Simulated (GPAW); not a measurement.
# TaSe2 (P-3m1) in GPAW: a series of runs

The runs below take TaSe2 through band structure, with PBEsol, RPBE.

Program: GPAW 26.7.0. These are calculated values, not measurements. Logs are shortened: lines on timing, memory, paths and dates and some standing lists are left out, and cuts for length are marked. The log counts tension as positive stress, the text compression.

**1. Starting point**

The structure is trigonal, space group P-3m1 (No. 164). Conventional cell: a = 3.510 Å, b = 3.510 Å, c = 6.600 Å, α = 90.00°, β = 90.00°, γ = 120.00°. Around Ta (site symmetry -3m) lie 6 Se at 2.60 Å. Se (site symmetry 3m) is surrounded by 3 Ta at 2.60 Å.

The cell is a database's computed one.

**2. Band structure, PBEsol, spin-orbit coupling, no magnetisation**

run.py reads:

```python
import numpy as np
from ase import Atoms
from ase.dft.bandgap import bandgap
from ase.io import write
from ase.units import GPa
from gpaw import GPAW, PW, setup_paths
from gpaw.spinorbit import soc_eigenstates

setup_paths.insert(0, '.')

atoms = Atoms(['Ta', 'Se', 'Se'],
              cell=[[3.5098476785, 0.0, 0.0],
                    [-1.7549238393, 3.039617253, 0.0],
                    [0.0, 0.0, 6.59959885]],
              scaled_positions=[[0.0, 0.0, 0.0],
                                [0.3333333333, 0.6666666667, 0.24660727],
                                [0.6666666667, 0.3333333333, 0.75339273]],
              pbc=True)

calc = GPAW(mode=PW(600),
            xc='PBEsol',
            kpts={'size': (7, 7, 3), 'gamma': True},
            occupations={'name': 'fermi-dirac', 'width': 0.05},
            nbands=25,
            convergence={'density': 1e-05, 'energy': 1e-05},
            maxiter=150,
            txt='gpaw.txt')
atoms.calc = calc
energy = atoms.get_potential_energy()
forces = atoms.get_forces()
stress = atoms.get_stress()
calc.write('gs.gpw')
write('result.traj', atoms)
print(f'Energy: {energy:.6f} eV')
print('Forces (eV/A):')
print(forces.round(4))
print('Stress (GPa):', (stress / GPa).round(3))
print('Fermi level:', round(calc.get_fermi_level(), 4), 'eV')
print(f'Gap: {bandgap(calc)[0]:.4f} eV, direct: {bandgap(calc, direct=True)[0]:.4f} eV')

path = atoms.cell.bandpath('GMKGALHA,LM,KH', npoints=100, eps=1e-4)
bs_calc = calc.fixed_density(kpts=path, symmetry='off', nbands=41,
                             convergence={'bands': 'CBM+6.0', 'eigenstates': 1e-6}, txt='bands.txt')
bs = bs_calc.band_structure()
bs.write('bs.json')
print(f'Gap on the path: {bandgap(bs_calc)[0]:.4f} eV')

soc = soc_eigenstates(bs_calc, theta=0, phi=0)
np.savetxt('soc_bands.dat', soc.eigenvalues(), fmt='%.4f')
mesh = soc_eigenstates('gs.gpw', theta=0, phi=0)
np.savetxt('soc_mesh.dat', mesh.eigenvalues(), fmt='%.4f')
print('Fermi level with spin-orbit coupling:', round(mesh.fermi_level, 4), 'eV')
```

Potentials or basis: PAW data sets generated in the run's folder for this functional, pw.

Run with:

```sh
> gpaw-setup -f PBEsol Se Ta
> OMP_NUM_THREADS=1 python run.py
```

gpaw.txt:

```text
__  _  _
 | _ |_)|_||  |
 |__||  | ||/\| - 26.7.0

Input parameters:
  mode=PW(ecut=600.0),
  convergence={'density': 1e-05, 'energy': 1e-05},
  kpts=MonkhorstPack(size=(7, 7, 3), gamma=True),
  maxiter=150,
  nbands=25,
  occupations=Occupations(name='fermi-dirac', width=0.05),
  xc=XC(name='PBEsol')

Diagonalizing LCAO Hamiltonian
Converting LCAO to pw mode

            Se

         Se

       Ta

Atoms  # Å, Bohr magnetons
|   | symbol |         x |        y |        z |    initial magnetic moments |
|---|--------|-----------|----------|----------|-----------------------------|
| 0 |     Ta |  0.000000 | 0.000000 | 0.000000 | ( 0.0000,  0.0000,  0.0000) |
| 1 |     Se | -0.000000 | 2.026412 | 1.627509 | ( 0.0000,  0.0000,  0.0000) |
| 2 |     Se |  1.754924 | 1.013206 | 4.972090 | ( 0.0000,  0.0000,  0.0000) |

Unit cell  # Å
| periodic |         x |        y |        z |  lengths |     angles |
|----------|-----------|----------|----------|----------|------------|
|      yes |  3.509848 | 0.000000 | 0.000000 | 3.509848 |  90.000000 |
|      yes | -1.754924 | 3.039617 | 0.000000 | 3.509848 |  90.000000 |
|      yes |  0.000000 | 0.000000 | 6.599599 | 6.599599 | 120.000000 |

Number of symmetries: 12
Symmetry operations  # r_c * U_cc + t_c -> r_c
|    | kind |            matrix            |
|----|------|------------------------------|
|  0 |  σ   |  1, 1, 0,  0,-1, 0,  0, 0, 1 |
|  1 |  S6  |  1, 1, 0, -1, 0, 0,  0, 0,-1 |
|  2 |  E   |  1, 0, 0,  0, 1, 0,  0, 0, 1 |
|  3 |  C2  |  1, 0, 0, -1,-1, 0,  0, 0,-1 |
|  4 |  C2  |  0, 1, 0,  1, 0, 0,  0, 0,-1 |
|  5 |  C3  |  0, 1, 0, -1,-1, 0,  0, 0, 1 |
|  6 |  S6  |  0,-1, 0,  1, 1, 0,  0, 0,-1 |
|  7 |  σ   |  0,-1, 0, -1, 0, 0,  0, 0, 1 |
|  8 |  σ   | -1, 0, 0,  1, 1, 0,  0, 0, 1 |
|  9 |  i   | -1, 0, 0,  0,-1, 0,  0, 0,-1 |
| 10 |  C3  | -1,-1, 0,  1, 0, 0,  0, 0, 1 |
| 11 |  C2  | -1,-1, 0,  0, 1, 0,  0, 0,-1 |

BZ-sampling:
  Number of BZ points: 147
  Number of IBZ points: 20

  Monkhorst-Pack size: [7, 7, 3]
  Monkhorst-Pack shift: [0, 0, 0]

K-points  # in reciprocal-cell coordinates
|     |                                coordinates |     weight |
|-----|--------------------------------------------|------------|
|   0 | (  0.00000000,   0.00000000,   0.00000000) | 0.00680272 |
|   1 | (  0.00000000,   0.00000000,   0.33333333) | 0.01360544 |
|   2 | (  0.14285714,   0.00000000,  -0.33333333) | 0.04081633 |
|   3 | (  0.14285714,   0.00000000,   0.00000000) | 0.04081633 |
|   4 | (  0.14285714,   0.00000000,   0.33333333) | 0.04081633 |
|   5 | (  0.28571429,  -0.14285714,   0.00000000) | 0.04081633 |
|   6 | (  0.28571429,  -0.14285714,   0.33333333) | 0.08163265 |
|   7 | (  0.28571429,   0.00000000,  -0.33333333) | 0.04081633 |
|   8 | (  0.28571429,   0.00000000,   0.00000000) | 0.04081633 |
|   9 | (  0.28571429,   0.00000000,   0.33333333) | 0.04081633 |
| ... |                                            |            |
|  19 | (  0.42857143,   0.42857143,   0.33333333) | 0.08163265 |

Plane wave coefficients: 2363
Cutoff: 600.0 eV

Spin-components: 1 (collinear spins)
Bands:           25
Projectors:      16
Spin-degeneracy: 2
Datatype:        complex128

Parallelization:
  kpt:    1
  domain: 1
  band:   1

Density:
  Valence electrons: 25.0
  Components: 1
  Grid points: [20 20 40]
  Charge: 0.0  # |e|

Potential:
  Grid points: [20 20 40]

species:
  Ta:
    name:    Tantalum
    Z:       73.0
    valence: 13
    core:    60
    charge:  0.0  # [|e|]
    compensation charges:
      type: gauss
      rc: 0.42  # [Å]
      lmax: 2
    cutoffs:
      filter: 2.36  # [Å]
      core: 3.45  # [Å]
    projectors
    | kind |    occ | energy [eV] | rcut [Å] |
    |------|--------|-------------|----------|
    |   5s |  2.000 |     -72.818 |    1.365 |
    |   6s |  2.000 |      -5.457 |    1.365 |
    |   5p |  6.000 |     -39.444 |    1.349 |
    |   6p |  0.000 |      -1.369 |    1.349 |
    |   5d |  3.000 |      -3.632 |    1.307 |
    |    d |        |      23.579 |    1.307 |

    Using partial waves for Ta as LCAO basis

  Se:
    name:    Selenium
    Z:       34.0
    valence: 6
    core:    28
    charge:  0.0  # [|e|]
    compensation charges:
      type: gauss
      rc: 0.27  # [Å]
      lmax: 2
    cutoffs:
      filter: 1.77  # [Å]
      core: 2.67  # [Å]
    projectors
    | kind |    occ | energy [eV] | rcut [Å] |
    |------|--------|-------------|----------|
    |   4s |  2.000 |     -17.281 |    0.847 |
    |   4p |  4.000 |      -6.511 |    1.005 |
    |    s |        |       9.930 |    0.847 |
    |    p |        |      20.700 |    1.005 |
    |    d |        |       0.000 |    0.847 |

    Using partial waves for Se as LCAO basis

Reference energy: -556162.803519  # eV

eigensolver:
  PPCG
  Converge bands: occupied
  niter=2

density mixing:
  MSR1-Mixer
  Pratt-step length: 0.05
  Maximum mixing coefficient: 0.75
  Old densities: 10
  SVD Regularization: 0.005
  Good broyden scale: 1.0
  Trust region scale: 1.0
  Backstep threshold: 4.0
  History deletion threshold: 6.0
  Fourier metric: weight=20.0, sigma=0.015

occupation numbers:
  Fermi-Dirac:
    width: 0.0500  # eV

poisson solver:
  ecut: 4800.0  # eV

xc functional:
  name: PBEsol with 2 nearest neighbor stencil

convergence criteria:
- Maximum integral of absolute [dens]ity change: 1e-05 electrons / valence electron
- Maximum [total energy] change in last 3 cyles: 1e-05 eV / valence electron
- Maximum integral of absolute [eigenst]ate change: 4e-08 eV^2 / valence electron
maximum number of iterations: 150

SCF iterations
|iter     | |      energy | eigst |  dens |
|---------|-|-------------|-------|-------|
|iter:   1| |  -20.964590 | -0.03 |       |
|iter:   2| |  -20.895652 | -2.32 | -1.19 |
|iter:   3| |  -20.679330 | -1.95 | -1.23 |
|iter:   4| |  -20.657426 | -2.72 | -1.63 |
|iter:   5| |  -20.653005 | -3.67 | -1.95 |
|iter:   6| |  -20.651918 | -4.14 | -2.27 |
|iter:   7| |  -20.651955 | -5.49 | -3.17 |
|iter:   8| |  -20.651954c| -6.88 | -3.93 |
|iter:   9| |  -20.651954c| -7.94c| -4.45 |
|iter:  10| |  -20.651954c| -8.48c| -5.31c|

Converged in 10 steps
Energy contributions relative to reference atoms: (reference = -556162.803519)

Energy contributions:
  Kinetic:          17.766750
  Coulomb:         -19.619476
  Zero:             -0.265792
  External:          0.000000
  Xc:              -18.523954
  Entropy:          -0.018965
  Spinorbit:         0.000000
  ----------------------------
  Free energy:     -20.661437
  Extrapolated:    -20.651954

dipole moment: (-6.306200, -10.922660, -23.715213)  # |e|*Ang

Fermi level: 6.992
Eigenvalues  # (at kpt = [0.000, 0.000, 0.000])
| band index |      eig [eV] | occ [0-2] |
|------------|---------------|-----------|
|          0 |       -61.685 |     2.000 |
|        ... |               |           |
|          5 |        -6.321 |     2.000 |
|          6 |         0.615 |     2.000 |
|          7 |         3.745 |     2.000 |
|          8 |         3.745 |     2.000 |
|          9 |         5.663 |     2.000 |
|         10 |         6.845 |     1.899 |
[... 8 lines left out ...]
|         19 |        16.056 |     0.000 |
|         20 |        16.056 |     0.000 |
|        ... |               |           |
|         24 |        20.169 |     0.000 |

No gap
No difference between direct/indirect transitions

Forces  # eV/Ang
|        x |       y |        z |
|----------|---------|----------|
|  0.00000 | 0.00000 |  0.00000 |  # Ta   0
|  0.00000 | 0.00000 |  0.06767 |  # Se   1
| -0.00000 | 0.00000 | -0.06767 |  # Se   2

Stress tensor  # eV/Ang^3
|        x |        y |         z |
|----------|----------|-----------|
| 0.020446 | 0.000000 |  0.000000 |
| 0.000000 | 0.020446 | -0.000000 |
| 0.000000 | 0.000000 |  0.005770 |

# Writing to gs.gpw (mode='')
```

Run time: 93 s. Hardware: 1 thread of Arm Neoverse V1, shared host; peak memory 0.47 GiB.

What came out:

| Item | Value |
| --- | --- |
| Free energy | -20.6614 eV |
| Pressure | -2.5 GPa |
| Largest force | 0.068 eV/Å |
| Band gap along the path | none (metal or under the smearing width) |

Forces in eV/Å, atoms in the order of the input:
```
Ta   0.000  0.000  0.000
Se   0.000  0.000  0.068
Se   0.000  0.000 -0.068
```

Stress tensor (GPa, compression positive):
```
-3.28  0.00  0.00
 0.00 -3.28  0.00
 0.00  0.00 -0.92
```

Levels at the corners of the path, in eV from the Fermi level:
| point | band 20 | band 21 | band 22 | band 23 | band 24 | band 25 | band 26 | band 27 | band 28 | band 29 |
| --- | --- | --- | --- | --- | --- | --- | --- | --- | --- | --- |
| Γ | -1.40 | -0.27 | -0.27 | -0.24 | -0.24 | 0.07 | 0.07 | 0.11 | 0.11 | 0.24 |
| M | -3.33 | -3.07 | -3.07 | -1.63 | -1.63 | -0.91 | -0.91 | 1.94 | 1.94 | 2.56 |
| K | -3.45 | -3.36 | -3.36 | -3.07 | -3.07 | 1.12 | 1.12 | 1.57 | 1.57 | 1.90 |
| Γ | -1.40 | -0.27 | -0.27 | -0.24 | -0.24 | 0.07 | 0.07 | 0.11 | 0.11 | 0.24 |
| A | -3.24 | -0.42 | -0.42 | -0.02 | -0.02 | 0.01 | 0.01 | 0.10 | 0.10 | 0.75 |
| L | -3.41 | -2.25 | -2.25 | -1.39 | -1.39 | -1.20 | -1.20 | 1.94 | 1.94 | 2.56 |
| H | -3.46 | -3.24 | -3.24 | -3.23 | -3.23 | 1.05 | 1.05 | 1.09 | 1.09 | 1.42 |
| A | -3.24 | -0.42 | -0.42 | -0.02 | -0.02 | 0.01 | 0.01 | 0.10 | 0.10 | 0.75 |
| L | -3.41 | -2.25 | -2.25 | -1.39 | -1.39 | -1.20 | -1.20 | 1.94 | 1.94 | 2.56 |
| M | -3.33 | -3.07 | -3.07 | -1.63 | -1.63 | -0.91 | -0.91 | 1.94 | 1.94 | 2.56 |
| K | -3.45 | -3.36 | -3.36 | -3.07 | -3.07 | 1.12 | 1.12 | 1.57 | 1.57 | 1.90 |
| H | -3.46 | -3.24 | -3.24 | -3.23 | -3.23 | 1.05 | 1.05 | 1.09 | 1.09 | 1.42 |

Caveat: spin-orbit coupling was added after a scalar SCF, so levels and gaps hold it while energy, forces, pressure and moments don't; this program's spin-orbit splittings come out too wide for heavy elements; this functional lacks dispersion, which binds the layers, so the pressure and a relaxed spacing across them are unreliable.

**3. Band structure, RPBE**

run.py reads:

```python
from ase.dft.bandgap import bandgap
from ase.io import read, write
from ase.units import GPa
from gpaw import GPAW, PW

atoms = read('POSCAR')

calc = GPAW(mode=PW(600),
            xc='RPBE',
            kpts={'size': (9, 9, 4), 'gamma': True},
            occupations={'name': 'fermi-dirac', 'width': 0.05},
            nbands=25,
            convergence={'density': 1e-05, 'energy': 1e-05},
            maxiter=150,
            txt='gpaw.txt')
atoms.calc = calc
energy = atoms.get_potential_energy()
forces = atoms.get_forces()
stress = atoms.get_stress()
calc.write('gs.gpw')
write('result.traj', atoms)
print(f'Energy: {energy:.6f} eV')
print('Forces (eV/A):')
print(forces.round(4))
print('Stress (GPa):', (stress / GPa).round(3))
print('Fermi level:', round(calc.get_fermi_level(), 4), 'eV')
print(f'Gap: {bandgap(calc)[0]:.4f} eV, direct: {bandgap(calc, direct=True)[0]:.4f} eV')

path = atoms.cell.bandpath('GMKGALHA,LM,KH', npoints=60, eps=1e-4)
bs_calc = calc.fixed_density(kpts=path, symmetry='off', nbands=41,
                             convergence={'bands': 'CBM+6.0', 'eigenstates': 1e-6}, txt='bands.txt')
bs = bs_calc.band_structure()
bs.write('bs.json')
print(f'Gap on the path: {bandgap(bs_calc)[0]:.4f} eV')
```

POSCAR reads:

```
TaSe2
1.0
    3.5098476785      0.0000000000      0.0000000000
   -1.7549238393      3.0396172530      0.0000000000
    0.0000000000      0.0000000000      6.5995988500
Ta Se
1 2
Direct
    0.0000000000      0.0000000000      0.0000000000
    0.3333333333      0.6666666667      0.2466072700
    0.6666666667      0.3333333333      0.7533927300
```

Potentials or basis: the program's PAW data sets (release 1.2.1) made for this functional, pw.

Run with:

```sh
> OMP_NUM_THREADS=1 python run.py
```

Wall time 78 s (1 thread of Arm Neoverse V1, shared host); peak memory 0.38 GiB.

The run converged. Its results:

| Quantity | Value |
| --- | --- |
| Free energy | -18.0641 eV |
| Pressure | 3.8 GPa |
| Largest force | 0.444 eV/Å |
| Band gap along the path | none (metal or under the smearing width) |

Forces in eV/Å, atoms in the order of the input:
```
Ta   0.000  0.000  0.000
Se   0.000  0.000  0.444
Se   0.000  0.000 -0.444
```

Stress tensor (GPa, compression positive):
```
3.02 0.00 0.00
0.00 3.02 0.00
0.00 0.00 5.24
```

Levels at the corners of the path, in eV from the Fermi level:
```tsv
point	band 9	band 10	band 11	band 12	band 13	band 14	band 15	band 16
Γ	-3.23	-1.35	-0.16	-0.16	-0.02	0.15	0.15	3.87
M	-3.97	-3.31	-3.04	-1.68	-0.86	2.08	2.59	3.80
K	-4.84	-3.41	-3.41	-3.12	1.24	1.77	1.77	3.63
Γ	-3.23	-1.35	-0.16	-0.16	-0.02	0.15	0.15	3.87
A	-3.21	-3.14	-0.25	-0.25	0.14	0.14	0.70	4.09
L	-3.96	-3.39	-2.21	-1.51	-1.14	2.08	2.58	4.10
H	-4.90	-3.47	-3.24	-3.24	1.26	1.27	1.27	4.45
A	-3.21	-3.14	-0.25	-0.25	0.14	0.14	0.70	4.09
L	-3.96	-3.39	-2.21	-1.51	-1.14	2.08	2.58	4.10
M	-3.97	-3.31	-3.04	-1.68	-0.86	2.08	2.59	3.80
K	-4.84	-3.41	-3.41	-3.12	1.24	1.77	1.77	3.63
H	-4.90	-3.47	-3.24	-3.24	1.26	1.27	1.27	4.45
```

Caveat: spin-orbit coupling is left out, which moves the levels of the heavy elements; this functional lacks dispersion, which binds the layers, so the pressure and a relaxed spacing across them are unreliable.
